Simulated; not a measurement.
Calculated O-17 NMR of the central transition for Li2MgSiO4

Cell: a Materials Project structure (computed, not necessarily an observed phase).

Space group Pna2_1 (No. 33); a = 10.8260, b = 5.0587, c = 6.3653 Å.

| site | Wyckoff | site symmetry | x | y | z |
| --- | --- | --- | --- | --- | --- |
| Li1 | 4a | 1 | 0.3378 | 0.1934 | 0.0031 |
| Li5 | 4a | 1 | 0.0747 | 0.2932 | 0.2567 |
| Mg | 4a | 1 | 0.6659 | 0.8092 | 0.9962 |
| Si | 4a | 1 | 0.0863 | 0.1879 | 0.7523 |
| O17 | 4a | 1 | 0.4425 | 0.2100 | 0.7477 |
| O21 | 4a | 1 | 0.1608 | 0.2941 | 0.5402 |
| O23 | 4a | 1 | 0.8402 | 0.7023 | 0.4596 |
| O25 | 4a | 1 | 0.0913 | 0.8607 | 0.7549 |

One atom of each set is listed.

Computed with an electronic-structure code: DFT, r2SCAN, plane waves and PAW, scalar-relativistic, 500 eV cutoff, Γ-centred 2×4×3 k-points, Fermi–Dirac smearing 0.02 eV.

O-17 has I = 5/2 and Q = -25.58 mb (Pyykkö 2018); at 16.4 T its Larmor frequency is ν₀ = 94.7 MHz. Only the quadrupole interaction is simulated: positions count from each site's isotropic chemical shift, and J coupling is left out, as are shift anisotropy and dipolar coupling, which fast spinning averages.

Problem. Simulate the second-order pattern (fast magic-angle spinning, Gaussian broadening 0.06 kHz) of site O21 (1 Si at 1.66 Å, 1 Mg at 1.97 Å, 2 Li at 2.03 Å; also 1 Li at 3.05 Å).

Solution. The calculation gives C_Q = -3.12 MHz and η = 0.17, so ν_Q = 0.468 MHz and the centre of gravity lies at -6.58 ppm (-0.623 kHz).

```
offset (kHz)  height
      -1.624       0
      -1.584       1
      -1.544       4
      -1.504       6
      -1.464       7
      -1.424       7
      -1.384       7
      -1.344       7
      -1.304       7
      -1.264       8
      -1.224       8
      -1.184       8
      -1.144       8
      -1.104       9
      -1.064      17
      -1.023      39
      -0.983      56
      -0.943      75
      -0.903      86
      -0.863      71
      -0.823      60
      -0.783      55
      -0.743      52
      -0.703      50
      -0.663      50
      -0.623      49
      -0.583      50
      -0.543      51
      -0.503      53
      -0.463      56
      -0.423      60
      -0.383      68
      -0.343      83
      -0.303     100
      -0.263      88
      -0.223      71
      -0.183      54
      -0.143      22
      -0.103       2
      -0.063       0
```

At O21 V_zz points along its shortest bond, to Si (within 5°).

At this cell the principal stresses reach 5 GPa in size with r2SCAN, which can matter for small gradients. The largest force is 0.6 eV/Å, so the atoms aren't at the calculated equilibrium and relaxing them would move these values.

Timing: the run behind this (32 atoms in its input) needed 2.3 min of wall time on one thread of Arm Neoverse V2. The command was `dft run input.yaml --threads 1 --pin off --max-ram 2560MiB --backend cpu --events-out ev --progress --plain --runs-dir out`. The host was shared, and the program was a development build.
